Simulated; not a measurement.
All numbers below come from DFT PBE, scalar-relativistic, plane waves, PAW. Settings: cutoff 420 eV, Γ-centred meshes no coarser than 0.19 Å⁻¹ for metals and 0.3 Å⁻¹ for insulators (2π included), Gaussian smearing.

All energies are static (0 K, no zero-point motion). Only the structures computed here compete, so a lower one can exist. For metals, differences of a few meV/atom aren't resolved. Spin–orbit coupling is left out. No run is spin-polarised.

5 distinct structures were compared, and only named types are asked about.

(1) Which is lower for TaSi2, the cubic Laves (C15) or the cuprite structure, and by how much?

## Answers

(1) The cubic Laves (C15) structure, by 1296 meV/atom. It takes 14.0 Å³/atom against 30.0.

Time and hardware: 11 of the runs behind this (PBE cell relaxation) took 8.6 s to 7.5 min of wall time each (median 78 s), on 1 to 4 threads of various AMD EPYC, Arm Neoverse and Intel Xeon processors (where recorded). Some shared hosts; development build.
